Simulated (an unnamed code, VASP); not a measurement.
**One calculation of Mg2Ge, two programs**

INCAR

```
PREC = Accurate ; ENCUT = 520
EDIFF = 1E-7 ; ISMEAR = -1
SIGMA = 0.05 ; LREAL = False
LASPH = True ; NELM = 80
ALGO = Normal ; ISIF = 2
LWAVE = False ; LCHARG = False
GGA = PE ; NBANDS = 27
```

Contents of KPOINTS:

```
Automatic mesh
0
Gamma
  6 6 6
```

POSCAR

```
Mg2Ge
1.0
    0.0000000000      4.1060134635      4.1060134635
    4.1060134635      0.0000000000      4.1060134635
    4.1060134635      4.1060134635      0.0000000000
Ge Mg
2 4
Direct
    0.7500000000      0.7500000000      0.7500000000
    0.5000000000      0.5000000000      0.5000000000
    0.1250000000      0.1250000000      0.6250000000
    0.1250000000      0.6250000000      0.1250000000
    0.6250000000      0.1250000000      0.1250000000
    0.1250000000      0.1250000000      0.1250000000
```

Contents of input.yaml:

```yaml
crystal:
  lattice:
    - [0.0, 4.1060134635, 4.1060134635]
    - [4.1060134635, 0.0, 4.1060134635]
    - [4.1060134635, 4.1060134635, 0.0]
  atoms:
    - { symbol: Ge, position: [0.75, 0.75, 0.75] }
    - { symbol: Ge, position: [0.5, 0.5, 0.5] }
    - { symbol: Mg, position: [0.125, 0.125, 0.625] }
    - { symbol: Mg, position: [0.125, 0.625, 0.125] }
    - { symbol: Mg, position: [0.625, 0.125, 0.125] }
    - { symbol: Mg, position: [0.125, 0.125, 0.125] }
hamiltonian:
  xc: pbe
  pseudopotentials: { kind: paw }
kpoints:
  mp_grid: { grid: [6, 6, 6] }
scf:
  occupations: { method: fermi_dirac, width: 0.05 }
output:
  forces: true
  stress: true
  eigenvalues: true
  write_density: true
  write_potential: true
  elf: true
  volumetric_format: npy
```

Change from the starting cell: volume scaled by 1.06.

Alike in both runs: task single point; functional PBE; k mesh 6 × 6 × 6; occupations fermi-dirac, width 0.05 eV; no spin polarisation.

|  | VASP | unnamed code |
| --- | --- | --- |
| version | VASP 6.6.1 | unnamed code |
| potentials or method | VASP PAW PBE potentials, release 64 (Ge_d, Mg) | unnamed-code PAW |
| plane-wave cutoff (eV) | 520 | 420 |
| valence electrons in the cell | 36 | 68 |

The unnamed code gave:

```
gap on the k mesh at the Fermi level (eV) : none
pressure (GPa)                            : -2.1
```

**Question.** Estimate VASP's values.

**Answer.** gap on the k mesh at the Fermi level (eV): none; pressure (GPa): -2.2.

A gap of «none» marks a metal or a gap that the smearing closes. The two sets of potentials don't hold the same shells in valence.

Cost of the runs:

|  | VASP | unnamed code |
| --- | --- | --- |
| wall time | not given | 5.8 s |
| run on | 1 core | 2 threads |
| processor | Intel Xeon Platinum 8259CL (Skylake/Cascade Lake) | Intel Xeon at 2.5 GHz (Skylake/Cascade Lake) |
| launch command | `mpirun -np 1 vasp_std > vasp.out` | `dft run input.yaml --threads 2 --pin off --max-ram 5120MiB --backend cpu --events-out ev --progress --plain --runs-dir out` |

Each run was timed once on a host shared with other jobs, which can slow it. A run may also have computed things that aren't shown. The unnamed code was a development build.
